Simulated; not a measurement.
Relativistic treatment of LaTe

```
CELL_PARAMETERS angstrom
0.00000 3.21100 3.21100
3.21100 0.00000 3.21100
3.21100 3.21100 0.00000
ATOMIC_POSITIONS crystal
La 0.00000 0.00000 0.00000
Te 0.50000 0.50000 0.50000
```

Atoms are numbered in the order listed.

The cell is COD entry 1537884, as deposited and not checked against the literature; nothing was relaxed.

One fixed cell is solved with PBE by frozen-core PAW under different relativistic treatments. Pressure is positive in compression.

Settings: a Γ-centred 10×10×10 k mesh, Fermi–Dirac smearing of 0.08 eV, cutoff 420 eV, no spin polarisation.

```csv
setting,P (GPa),"lowest level at Γ above −25 eV, from the valence-band top or, without a gap, the Fermi level (eV)"
scalar-relativistic,1.83,?
with spin–orbit coupling,1.82,?
```

(1) Fill in "lowest level at Γ above −25 eV, from the valence-band top or, without a gap, the Fermi level (eV)" for the row "scalar-relativistic".

(2) What belongs in the row "with spin–orbit coupling", column "lowest level at Γ above −25 eV, from the valence-band top or, without a gap, the Fermi level (eV)"?

## Answers

(1) -17.10.

(2) -18.81.

Time and hardware: of two timed runs behind this (inputs of 2 atoms), the shorter took 17 s of wall time and the longer 23 s, on one thread of Intel Xeon 6975P-C (Granite Rapids), where recorded. Some hosts were shared, and the program was a development build.
